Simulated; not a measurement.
Run, ThCo

The input, for the program (plane waves, PAW):

```yaml
crystal:
  lattice:
    - [3.725154, 0.0, 0.0]
    - [1.862577, -5.418406, 0.0]
    - [0.0, 0.0, -4.143487]
  atoms:
    - { symbol: Th, position: [0.136, 0.728, 0.75] }
    - { symbol: Th, position: [0.864, 0.272, 0.25] }
    - { symbol: Co, position: [0.416, 0.168, 0.75] }
    - { symbol: Co, position: [0.584, 0.832, 0.25] }
  symmetry: { tolerance: 0.0003 }
kpoints:
  mp_grid: { grid: [10, 10, 8], shift: [0, 0, 0] }
  band_path:
    path:
      - [0.0, 0.0, 0.0]
      - [0.0, -0.5, 0.0]
      - [0.44091797, -0.27954101, 0.0]
      - [0.55908203, 0.27954101, 0.0]
      - [0.0, 0.0, 0.0]
      - [0.0, 0.0, -0.5]
      - [0.55908203, 0.27954101, -0.5]
      - [0.44091797, -0.27954101, -0.5]
      - [0.0, -0.5, -0.5]
      - [0.0, -0.5, 0.0]
      - [0.0, 0.0, 0.0]
    npoints: 14
magnetization:
  spin_polarized: false
scf:
  occupations: { method: fermi_dirac }
  lower_state_search: "off"
  max_iter: 200
hamiltonian:
  pseudopotentials: { kind: paw }
  xc: pbe
basis:
  ecutwfc: 420
  fft_grid_basis: typed
output:
  forces: true
  stress: true
  eigenvalues: true
  bader: true
  populations: true
  elf: true
  write_potential: true
  volumetric_format: npy
  dos:
    e_range: [-12, 8]
    de: 0.05
    projected: { site_lists: { Co: [Co], Th: [Th] } }
checkpoint:
  read: saved_state
```

Run as

```sh
dft run input.yaml --threads 1 --pin off --max-ram 2560MiB --backend cpu --events-out ev --progress --plain --runs-dir out
```

The run starts from an earlier solution of this cell. 

Output (shortened):

```
Free energy (F): -36720.9852 eV
Harris-Foulkes:  -36720.9852 eV  (|F-HF|=1.67e-8)
Internal energy: -36720.8706 eV  (E = F + TS)
E sigma→0 (E₀):  -36720.9279 eV
Entropy (-TS):   -0.1146 eV (-28.653 meV/atom)
Fermi energy:    16.8265 eV
--- Per-component energies (eV) ---
  E_band       = -501.9407
  E_kinetic    = 1372.0041
  E_local      = -8404.2123  (includes V_loc(G=0)·N_el)
  E_nonlocal   = 1231.5475
  E_hartree    = 3576.0708
  E_xc         = -1096.6091
  E_vxc        = -766.9371  (∫ρ·V_xc dr)
  E_paw        = -27136.2150  (= ΣΔE_a)
  E_vpaw       = -1086.4844  (= ΣTr[D̂ρ^β])
  E_aug_tail   = 0.0002  (compensation charges beyond the density's cutoff)
  E_ewald      = -6263.4567
  E_smearing   = -0.1146  (= −TS)
--- Forces (eV/Å), atoms counted from 1 ---
  atom   1  Th     0.0000    -0.2338     0.0000
  atom   2  Th     0.0000     0.2338     0.0000
  atom   3  Co     0.0000    -0.3567     0.0000
  atom   4  Co     0.0000     0.3567     0.0000
--- Stress (GPa, compression-positive) ---
       -0.9944       0.0000       0.0000
        0.0000      -0.1602       0.0000
        0.0000       0.0000      -1.6875
  P = ⅓ Tr σ = -0.9474 GPa (-9.474 kbar)
--- Löwdin populations: 4 sites ---
  site symbol       q [e]
     0     Th     12.2398
     1     Th     12.2398
     2     Co     16.6397
     3     Co     16.6397
  spilling = 0.0042 (of n_electrons = 58.0000)
--- Bader charges: 4 sites ---
  site symbol  charge [e]  shift [e]
     0     Th      1.1021     0.0006
     1     Th      1.1021     0.0006
     2     Co     -1.1021     0.0006
     3     Co     -1.1021     0.0006
```

Origin: a database entry at a rescaled volume. Caveats: no spin polarisation, so a magnetic state may lie lower.

It took 80 s on 1 thread of Intel(R) Xeon(R) Platinum 8375C CPU @ 2.90GHz (Ice Lake) (shared host), peak memory 0.68 GiB, starting from a saved density.
